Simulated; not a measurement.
# TiTeSe (P3m1): a series of runs

One crystal, TiTeSe, is run at these levels: PBEsol; tasks: band structure, phonons, elastic constants, density of states.

All numbers are computed with an electronic-structure code; they aren't measurements. Logs are shortened: lines on timing, memory, paths and dates and some standing lists are left out, and cuts for length are marked.

### 1 The structure

Symmetry: P3m1, No. 156, trigonal system. The conventional cell has a = 3.685 Å, b = 3.685 Å, c = 6.635 Å, α = 90.00°, β = 90.00°, γ = 120.00°. Te (site symmetry 3m) is surrounded by 3 Ti at 2.79 Å. Around Se (site symmetry 3m) lie 3 Ti at 2.54 Å. Around Ti (site symmetry 3m) lie 3 Se at 2.54 Å and 3 Te at 2.79 Å.

The cell comes from a database or a generator and needn't be the stable form of this composition.

### 2 Band structure, PBEsol, spin-orbit coupling, no magnetisation

The input, input.yaml:

```yaml
crystal:
  lattice:
    - [3.6851279116, 0.0, 0.0]
    - [-1.8425639558, 3.1914143876, 0.0]
    - [0.0, 0.0, 6.6347506049]
  atoms:
    - { symbol: Te, position: [0.6666666667, 0.3333333333, 0.25166794] }
    - { symbol: Se, position: [0.3333333333, 0.6666666667, 0.76961768] }
    - { symbol: Ti, position: [0.0, 0.0, 0.97871539] }
hamiltonian:
  xc: pbesol
  pseudopotentials: { kind: paw_fr }
magnetization:
  noncollinear: true
  spin_orbit: true
kpoints:
  mp_grid: { grid: [8, 8, 4] }
  band_path:
    path:
      - [[0.0, 0.0, 0.0], [0.5, 0.0, 0.0], [0.3333333333, 0.3333333333, 0.0], [0.0, 0.0, 0.0], [0.0, 0.0, 0.5], [0.5, 0.0, 0.5], [0.3333333333, 0.3333333333, 0.5], [0.0, 0.0, 0.5]]
      - [[0.5, 0.0, 0.5], [0.5, 0.0, 0.0]]
      - [[0.3333333333, 0.3333333333, 0.0], [0.3333333333, 0.3333333333, 0.5]]
    npoints: 14
scf:
  occupations: { method: fermi_dirac, width: 0.05 }
  n_extra_bands: 7
output:
  forces: true
  stress: true
  eigenvalues: true
  fatbands: false
```

Potentials or basis: built-in PAW.

Command:

```sh
dft run input.yaml --threads 2 --pin off --max-ram 5632MiB --backend cpu --events-out ev --progress --plain --runs-dir out
```

The program printed:

```text
Warning: RAYON_NUM_THREADS=2 ignored (pool sized by the plan → 2); use --threads N
scf.n_extra_bands = 7 over 44 filled bands (N_el = 44.0): the run solves 51 bands
Engine: dft, aarch64-unknown-linux-gnu
Pseudopotentials: kind: paw_fr
Pseudopotential: Te, paw_fr, valence charge 16, recommended cutoff 420 eV (normal), Te.paw#standard-fr
Pseudopotential: Se, paw_fr, valence charge 16, recommended cutoff 420 eV (normal), Se.paw#standard-fr
Pseudopotential: Ti, paw_fr, valence charge 12, recommended cutoff 420 eV (normal), Ti.paw#standard-fr
Functional definition: PBEsol
  exchange = pbesol_x
  correlation = pbesol_c
non-collinear run that drives no moment, with spin-orbit: no starting moment large enough to seed its density (crystal.atoms[].spin), no starting occupations that ask for one, no magnetisation constraint and no magnetic field, so the semilocal B_xc is pinned to zero
Crystal: 3 atoms, lattice volume = 78.030 Å³
Basis set: ecut = 420 eV, 1535 PW (Γ), exchange–correlation on 50×50×90 points (8 copies of the dense FFT grid, shifted against one another)
Bands: 51, of which v1, the nominal top of the filled ones, is band 44 counted from 1 (43 counted from 0)
Symmetry: 6 space group operations + 6 with time reversal
Magnetic group: BNS 156.50 (UNI 1280), of the structure as read, at distance tolerance 4.3e-5 Å
k-points: 35 of 256 (time reversal used)
Projection manifold: j_resolved (fully-relativistic pseudo-atomic orbitals)
Non-local potential: Te, projectors of the file, l = 0: 2, l = 1: 4, l = 2: 4, l = 3: 4
Non-local potential: Se, projectors of the file, l = 0: 2, l = 1: 4, l = 2: 6, l = 3: 2
Non-local potential: Ti, projectors of the file, l = 0: 3, l = 1: 4, l = 2: 6, l = 3: 2
PAW form: soft (Blöchl's): semilocal exchange-correlation on the pseudo side does not see the compensation charge
PAW frozen core: Te, regenerated for the run's functional, and the local potential with it (the file was generated under x = pbe(κ = 0.804, μ = 0.2195149727645171), c = pbe(β = 0.06672455060314922))
PAW frozen core: Se, regenerated for the run's functional, and the local potential with it (the file was generated under x = pbe(κ = 0.804, μ = 0.2195149727645171), c = pbe(β = 0.06672455060314922))
PAW frozen core: Ti, regenerated for the run's functional, and the local potential with it (the file was generated under x = pbe(κ = 0.804, μ = 0.2195149727645171), c = pbe(β = 0.06672455060314922))
PAW one-centre angular grid: Te, 590 points (default); XC on 64 Gauss nodes
PAW one-centre angular grid: Se, 590 points (default); XC on 96 Gauss nodes
PAW one-centre angular grid: Ti, 590 points (default); XC on 96 Gauss nodes
Initial density: superposition of atomic densities (chi_scale 0.1, normalization cell, long waves kept (reshape's long-wave potential 0.11 eV rms))
Initial wavefunctions: pseudopotential atomic-orbital guess
Functional: x = pbesol(κ = 0.804, μ = 0.12345679012345678), c = pbesol(β = 0.046)
SCF iter   1: F=—  HF=-14809.467547 eV  |F-HF|=—  |Δ(HF+E_count)|=         —  Δρ=1.52e-1  dr2=4.98e1  dr2_m=0.00e0 (ungated)  ethr=3.10e-3  |M|=0.00e0 ∫|m|=0.00e0 μB  |m|>n=0.0e0 m-floor=0.0e0 τ_xc=0.0e0  β_m=0.30  ⟨swp⟩=9.6  Hψ=8235  notcnv=0
preconditioner: auto → Resta (q_TF=auto, 2.480 Å⁻¹)  ε∞=11.2  [insulator: Δε(μ)=0.277 eV  Ē_g=5.273 eV  σ=0.050 eV  W_gap=0.87  n_scr=22 (ndim 8)  ℏωp=16.8 eV  f_vac=0.030  D(μ)=0.33/eV (n_scr^D=0)  ε∞_Penn≈11.2]
spin=Noncollinear: Resta preconditioning applied to the charge; magnetization (m_x, m_y, m_z) channels mix plain (no charge-response kernel on spin).
SCF iter   2: F=—  HF=-14806.511234 eV  |F-HF|=—  |Δ(HF+E_count)|=    2.96e0  Δρ=6.95e-2  dr2=5.06e0  dr2_m=0.00e0 (ungated)  ethr=3.10e-3  |M|=0.00e0 ∫|m|=0.00e0 μB  |m|>n=0.0e0 m-floor=0.0e0 τ_xc=0.0e0  β_m=0.27  ⟨swp⟩=4.0  Hψ=4176  notcnv=0  defer=7
preconditioner: auto → Kerker (q_TF=auto, 2.480 Å⁻¹)  [metal: Δε(μ)=0.145 eV  Ē_g=6.959 eV  σ=0.050 eV  W_gap=0.48  n_scr=22 (ndim 8)  ℏωp=16.8 eV  f_vac=0.023  D(μ)=0.49/eV (n_scr^D=2)]
spin=Noncollinear: Kerker preconditioning applied to the charge; magnetization (m_x, m_y, m_z) channels mix plain (no charge-response kernel on spin).
SCF iter   3: F=—  HF=-14805.879708 eV  |F-HF|=—  |Δ(HF+E_count)|=   6.32e-1  Δρ=3.64e-2  dr2=2.25e0  dr2_m=0.00e0 (ungated)  ethr=3.10e-3  |M|=0.00e0 ∫|m|=0.00e0 μB  |m|>n=0.0e0 m-floor=0.0e0 τ_xc=0.0e0  β_m=0.52  ⟨swp⟩=3.5  Hψ=3105  notcnv=0  defer=1
SCF iter   4: F=—  HF=-14805.748596 eV  |F-HF|=—  |Δ(HF+E_count)|=   1.31e-1  Δρ=5.36e-2  dr2=5.23e0  dr2_m=0.00e0 (ungated)  ethr=3.10e-3  |M|=0.00e0 ∫|m|=0.00e0 μB  |m|>n=0.0e0 m-floor=0.0e0 τ_xc=0.0e0  β_m=0.58  ⟨swp⟩=3.6  Hψ=3857  notcnv=0  defer=2  recentre
SCF iter   5: F=—  HF=-14805.286375 eV  |F-HF|=—  |Δ(HF+E_count)|=   4.62e-1  Δρ=6.89e-3  dr2=1.26e-1  dr2_m=0.00e0 (ungated)  ethr=3.10e-3  |M|=0.00e0 ∫|m|=0.00e0 μB  |m|>n=0.0e0 m-floor=0.0e0 τ_xc=0.0e0  β_m=0.64  ⟨swp⟩=3.2  Hψ=2673  notcnv=0
SCF iter   6: F=—  HF=-14805.264280 eV  |F-HF|=—  |Δ(HF+E_count)|=   2.21e-2  Δρ=3.80e-3  dr2=2.55e-2  dr2_m=0.00e0 (ungated)  ethr=2.87e-4  |M|=0.00e0 ∫|m|=0.00e0 μB  |m|>n=0.0e0 m-floor=0.0e0 τ_xc=0.0e0  β_m=0.82  ⟨swp⟩=3.5  Hψ=2593  notcnv=0  defer=7
SCF iter   7: F=—  HF=-14805.262640 eV  |F-HF|=—  |Δ(HF+E_count)|=   1.64e-3  Δρ=3.05e-3  dr2=1.36e-2  dr2_m=0.00e0 (ungated)  ethr=5.80e-5  |M|=0.00e0 ∫|m|=0.00e0 μB  |m|>n=0.0e0 m-floor=0.0e0 τ_xc=0.0e0  β_m=0.82  ⟨swp⟩=2.1  Hψ=2616  notcnv=0
SCF iter   8: F=—  HF=-14805.261663 eV  |F-HF|=—  |Δ(HF+E_count)|=   9.77e-4  Δρ=6.04e-4  dr2=5.74e-4  dr2_m=0.00e0 (ungated)  ethr=3.10e-5  |M|=0.00e0 ∫|m|=0.00e0 μB  |m|>n=0.0e0 m-floor=0.0e0 τ_xc=0.0e0  β_m=0.91  ⟨swp⟩=2.0  Hψ=2296  notcnv=0
SCF iter   9: F=—  HF=-14805.261836 eV  |F-HF|=—  |Δ(HF+E_count)|=   1.73e-4  Δρ=1.63e-4  dr2=3.46e-5  dr2_m=0.00e0 (ungated)  ethr=1.31e-6  |M|=0.00e0 ∫|m|=0.00e0 μB  |m|>n=0.0e0 m-floor=0.0e0 τ_xc=0.0e0  β_m=0.95  ⟨swp⟩=2.0  Hψ=2853  notcnv=0
SCF iter  10: F=—  HF=-14805.261856 eV  |F-HF|=—  |Δ(HF+E_count)|=   2.04e-5  Δρ=5.60e-5  dr2=4.21e-6  dr2_m=0.00e0 (ungated)  ethr=7.87e-8  |M|=0.00e0 ∫|m|=0.00e0 μB  |m|>n=0.0e0 m-floor=0.0e0 τ_xc=0.0e0  β_m=0.98  ⟨swp⟩=2.0  Hψ=2837  notcnv=0
SCF iter  11: F=—  HF=-14805.261859 eV  |F-HF|=—  |Δ(HF+E_count)|=   2.18e-6  Δρ=1.75e-5  dr2=5.34e-7  dr2_m=0.00e0 (ungated)  ethr=9.58e-9  |M|=0.00e0 ∫|m|=0.00e0 μB  |m|>n=0.0e0 m-floor=0.0e0 τ_xc=0.0e0  β_m=0.99  ⟨swp⟩=2.9  Hψ=3154  notcnv=0
SCF iter  12: F=-14805.261859 eV  HF=-14805.261859 eV  |F-HF|=1.11e-8  |Δ(HF+E_count)|=   1.16e-7  Δρ=7.07e-6  dr2=6.81e-8  dr2_m=0.00e0 (ungated)  ethr=2.27e-10  |M|=0.00e0 ∫|m|=0.00e0 μB  |m|>n=0.0e0 m-floor=0.0e0 τ_xc=0.0e0  ⟨swp⟩=9.3  Hψ=7143  notcnv=0
SCF 1 converged in 12 iterations: F = -14805.261859 eV  dr2 = 6.81e-8
NSCF: frozen V_eff on 129 k-points
SCF converged after 12 iterations
Magnetization: |M| = 0.0000 μB,  M = (+0.0000, +0.0000, +0.0000) μB
Absolute magnetization: 0.0000 μB (∫|m|)
  site 0: m = (+0.0000, +0.0000, +0.0000) μB, |m| = 0.0000 μB  (R = 1.15 Å)
  site 1: m = (+0.0000, +0.0000, +0.0000) μB, |m| = 0.0000 μB  (R = 1.05 Å)
  site 2: m = (+0.0000, +0.0000, +0.0000) μB, |m| = 0.0000 μB  (R = 1.05 Å)
Free energy (F): -14805.261859 eV
Harris-Foulkes:  -14805.261859 eV  (|F-HF|=1.11e-8)
Internal energy: -14805.251268 eV  (E = F + TS)
E sigma→0 (E₀):  -14805.256563 eV
Entropy (-TS):   -0.010591 eV (-3.530 meV/atom)
Fermi energy:    8.885011 eV
--- Per-component energies (eV) ---
  E_band       = -842.587375
  E_kinetic    = 570.933147
  E_local      = -5121.865813  (includes V_loc(G=0)·N_el)
  E_nonlocal   = -891.086572
  E_hartree    = 2627.978162
  E_xc         = -323.797969
  E_vxc        = -324.205280  (∫ρ·V_xc dr)
  E_paw        = -7477.906167  (= ΣΔE_a)
  E_vpaw       = -332.312532  (= ΣTr[D̂ρ^β])
  E_aug_tail   = -0.000668  (compensation charges beyond the density's cutoff)
  E_ewald      = -4191.035883
  E_core_change = 1.530495  (= ΣΔE_core)
  E_smearing   = -0.010591  (= −TS)
  E_closure    = 0.000000  (closes the sum)
  Σ components = -14805.261859   (vs F -14805.261859, Δ=0.00e0)
--- Forces (eV/Å), atoms counted from 1 ---
  atom   1  Te     0.00000000     0.00000000     0.00321237
  atom   2  Se    -0.00000000    -0.00000000     0.09466241
  atom   3  Ti     0.00000000    -0.00000000    -0.09801868
  max |Σ_I F_I| component: 1.44e-4 eV/Å
--- Stress (GPa, compression-positive) ---
       -3.208724       0.000000      -0.000000
        0.000000      -3.208724      -0.000000
        0.000000      -0.000000      -1.407053
  P = ⅓ Tr σ = -2.6082 GPa (-26.082 kbar)
--- Band table (eV; the first three rows and the last of 35) ---
  k-point 0: bands = ["-48.4763", "-48.4763", "-39.1306", "-39.1306", "-39.1284", "-39.1284", "-38.2373", "-38.2373", "-38.2369", "-38.2369", "-38.2319", "-38.2319", "-28.3010", "-28.3010", "-28.2531", "-28.2531", "-26.8456", "-26.8456", "-26.8046", "-26.8046", "-26.7819", "-26.7819", "-25.2552", "-25.2552", "-24.6053", "-24.6053", "-24.5897", "-24.5897", "-4.5717", "-4.5717", "-2.6241", "-2.6241", "3.8668", "3.8668", "6.4436", "6.4436", "6.6167", "6.6167", "8.2755", "8.2755", "9.2266", "9.2266", "9.2290", "9.2290", "9.4962", "9.4962", "9.8022", "9.8022", "10.0466", "10.0466", "12.0492"]
  k-point 1: bands = ["-48.4763", "-48.4763", "-39.1306", "-39.1306", "-39.1284", "-39.1284", "-38.2373", "-38.2373", "-38.2369", "-38.2369", "-38.2319", "-38.2319", "-28.3010", "-28.3010", "-28.2531", "-28.2531", "-26.8456", "-26.8456", "-26.8046", "-26.8046", "-26.7819", "-26.7819", "-25.2552", "-25.2552", "-24.6053", "-24.6053", "-24.5897", "-24.5897", "-4.5310", "-4.5310", "-2.7209", "-2.7209", "4.2917", "4.2917", "6.4539", "6.4539", "6.6254", "6.6255", "7.4243", "7.4243", "9.2200", "9.2200", "9.2259", "9.2261", "9.4574", "9.4574", "9.9147", "9.9147", "9.9873", "9.9876", "12.1350"]
  k-point 2: bands = ["-48.4763", "-48.4763", "-39.1306", "-39.1306", "-39.1284", "-39.1284", "-38.2373", "-38.2373", "-38.2369", "-38.2369", "-38.2319", "-38.2319", "-28.3010", "-28.3010", "-28.2531", "-28.2531", "-26.8456", "-26.8456", "-26.8046", "-26.8046", "-26.7819", "-26.7819", "-25.2552", "-25.2552", "-24.6053", "-24.6053", "-24.5897", "-24.5897", "-4.4867", "-4.4867", "-2.8189", "-2.8189", "4.9767", "4.9767", "6.4327", "6.4327", "6.4711", "6.4711", "6.6343", "6.6343", "9.2143", "9.2143", "9.2231", "9.2231", "9.4064", "9.4064", "9.9312", "9.9312", "9.9723", "9.9723", "12.2199"]
  k-point 34: bands = ["-48.4719", "-48.4719", "-39.1305", "-39.1302", "-39.1279", "-39.1277", "-38.2370", "-38.2369", "-38.2366", "-38.2365", "-38.2313", "-38.2313", "-28.2973", "-28.2959", "-28.2530", "-28.2526", "-26.8392", "-26.8366", "-26.8100", "-26.8062", "-26.7798", "-26.7795", "-25.2759", "-25.2754", "-24.6490", "-24.6468", "-24.5882", "-24.5877", "-3.5898", "-3.5849", "-1.3011", "-1.2979", "4.3891", "4.3985", "4.7245", "4.7568", "5.4128", "5.4634", "5.9138", "6.1067", "6.7665", "6.9173", "7.0800", "7.0954", "9.5753", "9.6037", "9.9772", "9.9947", "10.0427", "10.0702", "11.3252"]
```

It took 65 s on 2 threads of Arm Neoverse V2, shared host; peak memory 0.83 GiB.

What came out:

```
Free energy            : -14805.2619 eV
Pressure               : -2.6 GPa
Largest force          : 0.098 eV/Å
Band gap on the k mesh : none (metal or under the smearing width)
```

Forces on the atoms (eV/Å):
```
Te   0.000  0.000  0.003
Se   0.000  0.000  0.095
Ti   0.000  0.000 -0.098
```

Levels at the corners of the path, in eV from the Fermi level:
```tsv
point	band 40	band 41	band 42	band 43	band 44	band 45	band 46	band 47	band 48	band 49
Γ	-0.61	0.34	0.34	0.34	0.34	0.61	0.61	0.92	0.92	1.16
M	-2.40	-2.24	-2.24	-0.93	-0.93	0.09	0.09	1.13	1.13	1.42
K	-2.60	-2.57	-2.44	-2.11	-2.08	0.89	0.91	1.17	1.23	1.37
Γ	-0.61	0.34	0.34	0.34	0.34	0.61	0.61	0.92	0.92	1.16
A	-2.25	0.33	0.33	0.34	0.34	0.52	0.52	1.05	1.05	1.09
L	-2.41	-1.53	-1.53	-0.74	-0.74	-0.07	-0.07	1.13	1.13	1.39
H	-2.92	-2.10	-1.96	-1.88	-1.88	0.87	0.88	1.00	1.05	1.06
A	-2.25	0.33	0.33	0.34	0.34	0.52	0.52	1.05	1.05	1.09
L	-2.41	-1.53	-1.53	-0.74	-0.74	-0.07	-0.07	1.13	1.13	1.39
M	-2.40	-2.24	-2.24	-0.93	-0.93	0.09	0.09	1.13	1.13	1.42
K	-2.60	-2.57	-2.44	-2.11	-2.08	0.89	0.91	1.17	1.23	1.37
H	-2.92	-2.10	-1.96	-1.88	-1.88	0.87	0.88	1.00	1.05	1.06
```

Caveat: this functional lacks dispersion, which binds the layers, so the pressure and a relaxed spacing across them are unreliable; the PAW data sets come from PBE, with cores solved anew for the run's functional, which leaves a small shift of forces and pressure.

(Continued in part 2 of 2.)
